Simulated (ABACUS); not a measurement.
Crystal: SiRu.

```xyz
2
Lattice="2.9161 0.0000 0.0000 0.0000 2.9161 0.0000 0.0000 0.0000 2.9161" Properties=species:S:1:pos:R:3 pbc="T T T"
Ru    0.0000    0.0000    0.0000
Si    1.4581    1.4581    1.4581
```

The cell comes from a database or a generator and needn't be the stable form of this composition.

Base run:

```yaml
Program: ABACUS 3.10.1
Functional: PBEsol
Potentials_or_basis: PseudoDojo NC SR 0.5 PBE stringent
Cutoff: 1143 eV
Density_cutoff: 4572 eV
Basis: plane waves
k_mesh: 7 × 7 × 7
Occupations: fermi-dirac, width 0.05 eV
Spin: no spin polarisation
```

Its results: band gap on the k mesh none (metal or under the smearing width); pressure 0.5 GPa.

Task: The run is repeated on the same cell with these changes: functional from PBEsol to LDA; potentials or basis from PseudoDojo NC SR 0.5 PBE stringent to PseudoDojo NC SR 0.4.1 LDA stringent; cutoff from 1143 eV to 1211 eV; density cutoff from 4572 eV to 4844 eV. What comes out?

Result: Band gap on the k mesh none (metal or under the smearing width); pressure -4.9 GPa.

Caveats: the potentials were made for another functional, which shifts forces and pressure (some runs).

Wall time of the runs with 2 atoms in the input: PBEsol band structure, 3.3 s on 4 MPI ranks of Intel Xeon 6975P-C (Granite Rapids); LDA band structure, 7.5 s on 4 MPI ranks of AMD EPYC 7R43 (Zen 3). Each time covers all that its run computed. The hosts were shared with other jobs.
